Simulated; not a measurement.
# SrSi (Cmcm): further runs, part 2 of 2

Earlier steps stand in the parts before.

### 4 Band structure, r2SCAN

Contents of input.yaml:

```yaml
crystal:
  lattice:
    - [2.415, -5.665, 0.0]
    - [2.415, 5.665, 0.0]
    - [0.0, 0.0, 4.04]
  atoms:
    - { symbol: Sr, position: [0.36, 0.64, 0.25] }
    - { symbol: Sr, position: [0.64, 0.36, 0.75] }
    - { symbol: Si, position: [0.066, 0.934, 0.25] }
    - { symbol: Si, position: [0.934, 0.066, 0.75] }
kpoints:
  mp_grid: { grid: [6, 6, 7] }
  band_path:
    path:
      - [0.0, 0.0, 0.0]
      - [0.2954333176, 0.2954333176, 0.0]
      - [0.0, 0.5, 0.0]
      - [0.0, 0.5, 0.5]
      - [0.2954333176, 0.2954333176, 0.5]
      - [0.0, 0.0, 0.5]
      - [0.0, 0.0, 0.0]
      - [-0.5, 0.5, 0.0]
    npoints: 10
scf:
  occupations: { method: fermi_dirac, width: 0.05 }
hamiltonian:
  xc: r2scan
  pseudopotentials: { kind: all_electron, lapw: { basis_error: 0.002 } }
output:
  forces: true
  stress: true
  eigenvalues: true
```

Run with:

```console
> dft run input.yaml --threads 2 --pin off --max-ram 8192MiB --backend cpu --events-out ev --progress --plain --runs-dir out
```

Wall time 30 s (2 threads of Arm Neoverse V1, shared host); peak memory 0.47 GiB.

It converged, with:

| Quantity | Value |
| --- | --- |
| Free energy | -188860.5204 eV |
| Pressure | -0.1 GPa |
| Largest force | 0.337 eV/Å |
| Band gap along the path | none (metal or under the smearing width) |

Forces in eV/Å, atoms in the order of the input:
```
Sr   0.000 -0.132  0.000
Sr   0.000  0.132  0.000
Si   0.000  0.337  0.000
Si   0.000 -0.337  0.000
```

Stress tensor (GPa, compression positive):
```
-0.03  0.00  0.00
 0.00 -0.51  0.00
 0.00  0.00  0.19
```

Levels at the corners of the path, in eV from the Fermi level:
| point | band 35 | band 36 | band 37 | band 38 | band 39 | band 40 | band 41 | band 42 |
| --- | --- | --- | --- | --- | --- | --- | --- | --- |
| Γ | -2.46 | -2.41 | -1.93 | -0.37 | 0.90 | 1.14 | 2.79 | 3.21 |
| X | -3.83 | -2.23 | -1.38 | -1.32 | 0.93 | 1.40 | 1.89 | 2.44 |
| S | -3.81 | -2.23 | -2.05 | -1.02 | 1.05 | 1.60 | 1.73 | 3.43 |
| R | -2.83 | -2.83 | -1.79 | -1.79 | 0.54 | 0.54 | 3.82 | 3.82 |
| A | -3.00 | -3.00 | -1.71 | -1.71 | 0.79 | 0.79 | 2.99 | 2.99 |
| Z | -2.67 | -2.67 | -1.69 | -1.69 | -0.02 | -0.02 | 3.04 | 3.04 |
| Γ | -2.46 | -2.41 | -1.93 | -0.37 | 0.90 | 1.14 | 2.79 | 3.21 |
| Y | -2.30 | -2.02 | -1.32 | -0.09 | -0.09 | 1.72 | 2.06 | 2.24 |

### 5 Single point, PBEsol, 25.98 Å³/atom (volume scaled by 0.94)

Contents of input.yaml:

```yaml
crystal:
  lattice:
    - [2.3657004525, -5.5493553059, 0.0]
    - [2.3657004525, 5.5493553059, 0.0]
    - [0.0, 0.0, 3.9575278792]
  atoms:
    - { symbol: Sr, position: [0.36, 0.64, 0.25] }
    - { symbol: Sr, position: [0.64, 0.36, 0.75] }
    - { symbol: Si, position: [0.066, 0.934, 0.25] }
    - { symbol: Si, position: [0.934, 0.066, 0.75] }
kpoints:
  mp_grid: { grid: [6, 6, 7] }
scf:
  occupations: { method: fermi_dirac, width: 0.05 }
hamiltonian:
  xc: pbesol
  pseudopotentials: { kind: all_electron, lapw: { basis_error: 0.001 } }
output:
  forces: true
  stress: true
  eigenvalues: true
```

Run with:

```console
> dft run input.yaml --threads 2 --pin off --max-ram 8192MiB --backend cpu --events-out ev --progress --plain --runs-dir out
```

Run time: 20 s. Hardware: 2 threads of Arm Neoverse V1, shared host; peak memory 0.46 GiB.

It converged, with:

```yaml
Free_energy: -188692.2187 eV
Pressure: 1.4 GPa
Largest_force: 0.195 eV/Å
Band_gap_on_the_k_mesh: none (metal or under the smearing width)
```

### 6 Single point, PBEsol, 26.53 Å³/atom (volume scaled by 0.96)

input.yaml: that of step 5 with these lines changed.

```diff
@@ -2,5 +2,5 @@
   lattice:
-    - [2.3657004525, -5.5493553059, 0.0]
-    - [2.3657004525, 5.5493553059, 0.0]
-    - [0.0, 0.0, 3.9575278792]
+    - [2.3823608638, -5.5884365604, 0.0]
+    - [2.3823608638, 5.5884365604, 0.0]
+    - [0.0, 0.0, 3.9853987121]
   atoms:
```

Potentials or basis: all-electron LAPW, scalar-relativistic.

Run with:

```console
> dft run input.yaml --threads 2 --pin off --max-ram 8192MiB --backend cpu --events-out ev --progress --plain --runs-dir out
```

Wall time 20 s (2 threads of Arm Neoverse V1, shared host); peak memory 0.45 GiB.

The run converged. Its results:

```yaml
Free_energy: -188692.2296 eV
Pressure: 0.2 GPa
Largest_force: 0.231 eV/Å
Band_gap_on_the_k_mesh: none (metal or under the smearing width)
```

### 7 Single point, PBEsol, 27.08 Å³/atom (volume scaled by 0.98)

input.yaml: that of step 6 with these lines changed.

```diff
@@ -2,5 +2,5 @@
   lattice:
-    - [2.3823608638, -5.5884365604, 0.0]
-    - [2.3823608638, 5.5884365604, 0.0]
-    - [0.0, 0.0, 3.9853987121]
+    - [2.3987914579, -5.6269787202, 0.0]
+    - [2.3987914579, 5.6269787202, 0.0]
+    - [0.0, 0.0, 4.0128850891]
   atoms:
```

Run with:

```console
> dft run input.yaml --threads 2 --pin off --max-ram 8192MiB --backend cpu --events-out ev --progress --plain --runs-dir out
```

Run time: 19 s. Hardware: 2 threads of Arm Neoverse V1, shared host; peak memory 0.43 GiB.

The run converged. Its results:

```
Free energy            : -188692.2258 eV
Pressure               : -0.8 GPa
Largest force          : 0.264 eV/Å
Band gap on the k mesh : none (metal or under the smearing width)
```

### 8 Single point, PBEsol, 27.64 Å³/atom

input.yaml: that of step 7 with these lines changed.

```diff
@@ -2,5 +2,5 @@
   lattice:
-    - [2.3987914579, -5.6269787202, 0.0]
-    - [2.3987914579, 5.6269787202, 0.0]
-    - [0.0, 0.0, 4.0128850891]
+    - [2.415, -5.665, 0.0]
+    - [2.415, 5.665, 0.0]
+    - [0.0, 0.0, 4.04]
   atoms:
```

Run with:

```console
> dft run input.yaml --threads 2 --pin off --max-ram 8192MiB --backend cpu --events-out ev --progress --plain --runs-dir out
```

Run time: 19 s. Hardware: 2 threads of Arm Neoverse V1, shared host; peak memory 0.43 GiB.

Results (log left out):

```yaml
Free_energy: -188692.2088 eV
Pressure: -1.7 GPa
Largest_force: 0.294 eV/Å
Band_gap_on_the_k_mesh: none (metal or under the smearing width)
```

### 9 Single point, PBEsol, 28.19 Å³/atom (volume scaled by 1.02)

input.yaml: that of step 8 with these lines changed.

```diff
@@ -2,5 +2,5 @@
   lattice:
-    - [2.415, -5.665, 0.0]
-    - [2.415, 5.665, 0.0]
-    - [0.0, 0.0, 4.04]
+    - [2.4309938436, -5.7025176497, 0.0]
+    - [2.4309938436, 5.7025176497, 0.0]
+    - [0.0, 0.0, 4.0667557466]
   atoms:
```

Potentials or basis: all-electron LAPW, scalar-relativistic.

Run with:

```console
> dft run input.yaml --threads 2 --pin off --max-ram 8192MiB --backend cpu --events-out ev --progress --plain --runs-dir out
```

Run time: 19 s. Hardware: 2 threads of Arm Neoverse V1, shared host; peak memory 0.42 GiB.

The run converged. Its results:

```
Free energy            : -188692.1800 eV
Pressure               : -2.5 GPa
Largest force          : 0.322 eV/Å
Band gap on the k mesh : none (metal or under the smearing width)
```

### 10 Single point, PBEsol, 28.74 Å³/atom (volume scaled by 1.04)

input.yaml: that of step 9 with these lines changed.

```diff
@@ -2,5 +2,5 @@
   lattice:
-    - [2.4309938436, -5.7025176497, 0.0]
-    - [2.4309938436, 5.7025176497, 0.0]
-    - [0.0, 0.0, 4.0667557466]
+    - [2.4467799602, -5.7395480226, 0.0]
+    - [2.4467799602, 5.7395480226, 0.0]
+    - [0.0, 0.0, 4.0931639914]
   atoms:
```

Run with:

```console
> dft run input.yaml --threads 2 --pin off --max-ram 8192MiB --backend cpu --events-out ev --progress --plain --runs-dir out
```

Wall time 20 s (2 threads of Arm Neoverse V1, shared host); peak memory 0.42 GiB.

Results (log left out):

* Free energy: -188692.1406 eV
* Pressure: -3.2 GPa
* Largest force: 0.347 eV/Å
* Band gap on the k mesh: none (metal or under the smearing width)

### 11 Single point, PBEsol, 29.29 Å³/atom (volume scaled by 1.06)

input.yaml: that of step 10 with these lines changed.

```diff
@@ -2,5 +2,5 @@
   lattice:
-    - [2.4467799602, -5.7395480226, 0.0]
-    - [2.4467799602, 5.7395480226, 0.0]
-    - [0.0, 0.0, 4.0931639914]
+    - [2.4623649661, -5.776106639, 0.0]
+    - [2.4623649661, 5.776106639, 0.0]
+    - [0.0, 0.0, 4.1192358026]
   atoms:
```

Run with:

```console
> dft run input.yaml --threads 2 --pin off --max-ram 8192MiB --backend cpu --events-out ev --progress --plain --runs-dir out
```

Run time: 20 s. Hardware: 2 threads of Arm Neoverse V1, shared host; peak memory 0.42 GiB.

The run converged. Its results:

| Item | Value |
| --- | --- |
| Free energy | -188692.0918 eV |
| Pressure | -3.8 GPa |
| Largest force | 0.371 eV/Å |
| Band gap on the k mesh | none (metal or under the smearing width) |

### 12 For comparison

An earlier run on the cell as given: functional PBEsol; potentials or basis all-electron LAPW, scalar-relativistic; cutoff 178 eV (chosen from the basis error); basis error allowed 0.001 eV/atom; k mesh 6 × 6 × 7; occupations fermi-dirac, width 0.05 eV; no spin polarisation.

- Pressure: -1.7 GPa
- Largest force: 0.294 eV/Å
- Band gap on the k mesh: none (metal or under the smearing width)
- Loewdin charges: Sr +1.48; Si -1.12 e

### 13 Summary

| task | level | cutoff (eV) | basis error allowed | pressure (GPa) | largest force (eV/Å) |
| --- | --- | --- | --- | --- | --- |
| band structure | PBEsol | 159 | 0.002 eV/atom | -1.7 | 0.29 |
| band structure | LDA | 159 | 0.002 eV/atom | -3.1 | 0.31 |
| band structure | r2SCAN | 158 | 0.002 eV/atom | -0.1 | 0.34 |
| single point | PBEsol | 178 | 0.001 eV/atom | -1.7 | 0.29 |

Alike in all rows: potentials or basis all-electron LAPW, scalar-relativistic; no spin polarisation; cell as given; k mesh 6 × 6 × 7; smearing fermi-dirac 0.05 eV.

The pressure there spans -3.1 GPa (LDA) to -0.1 GPa (r2SCAN); a positive pressure means that this level wants a larger cell, a negative one a smaller.

Compare energies only between runs with the same functional and basis.
